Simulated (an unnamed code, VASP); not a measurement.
# Two plane-wave programs on ZrS

```
Zr S
1.0
     0.00000    2.62500    2.62500
     2.62500    0.00000    2.62500
     2.62500    2.62500    0.00000
Zr S
1 1
Direct
  0.98095 0.01905 0.98095
  0.50000 0.50000 0.50000
```

Alike in both runs: task single point; functional PBE; k mesh 8 × 8 × 8; no spin polarisation.

|  | VASP | unnamed code |
| --- | --- | --- |
| version | VASP 6.6.1 | unnamed code |
| potentials or method | VASP PAW PBE potentials, release 64 (Zr_sv, S) | plane waves, PAW |
| plane-wave cutoff (eV) | 520 | 420 |
| occupations | methfessel-paxton of order 1, width 0.1 eV | cold, width 0.1 eV |
| valence electrons in the cell | 18 | 18 |

```tsv
	VASP	unnamed code	unnamed code less VASP
rms of the force components (eV/Å)	0.301	0.304	+0.0037
```

Atom by atom the forces differ by 0.004 eV/Å (rms over components).
